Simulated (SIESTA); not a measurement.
# NbRu under changes of volume

One of the cells (16.478 Å³/atom); the others are scaled copies at fixed shape and fractional positions:

```
Ru Nb
1.0
     2.34436   -1.64797    0.00000
     2.34436    1.64797    0.00000
    -0.01458    0.00000    4.26515
Ru Nb
1 1
Direct
  0.50000 0.50000 0.50000
  0.00000 0.00000 0.00000
```

The cell comes from a database or a generator and needn't be the stable form of this composition.

- Program: SIESTA 5.4.2
- Functional: PBEsol
- Potentials or basis: PseudoDojo 0.4 standard (PBEsol files)
- Basis: DZP (energy shift 0.003 Ry; two zetas on semicore shells)
- Grid cutoff: 800 Ry
- Energy shift: 0.003 Ry
- k mesh: 10 × 10 × 6
- Occupations: fermi-dirac, width 0.05 eV
- Spin: no spin polarisation

| volume (Å³/atom) | energy over the lowest point (meV/atom) | pressure (GPa) |
| --- | --- | --- |
| 15.186 | ? | ? |
| 15.509 | 0.00 | 1.9 |
| 15.832 | 1.57 | -3.2 |
| 16.478 | 32.92 | -11.8 |
| 16.801 | 60.68 | -15.5 |
| 17.124 | 95.41 | -18.7 |

Task: What does the run at 15.186 Å³/atom give?

Result: Energy over the lowest point 9.39 meV/atom; pressure 7.6 GPa.

Worked out: A Birch-Murnaghan fit of order 3 (a polynomial in V^(-2/3)) to the other rows has its minimum at 15.62 Å³/atom with B0 = V·E''(V) = 251 GPa and B' = 4.5 at fixed shape and positions, which overstates the stiffness. It gives 9.34 meV/atom at 15.186 Å³/atom, against the run's 9.39, and -dE/dV = 7.6 GPa, against 7.6.

Energies are extrapolated to zero smearing.

Caveats: the basis of atomic orbitals isn't converged, which shifts pressures, moduli and gaps.

Timing: 6 timed runs behind this (PBEsol single point; inputs of 2 atoms) took 82 to 89 s of wall time each (median 85 s), on one thread of Arm Neoverse V2. Launch command of the longest: `siesta < NbRu.fdf > NbRu.out 2>&1`. The hosts were shared with other jobs.
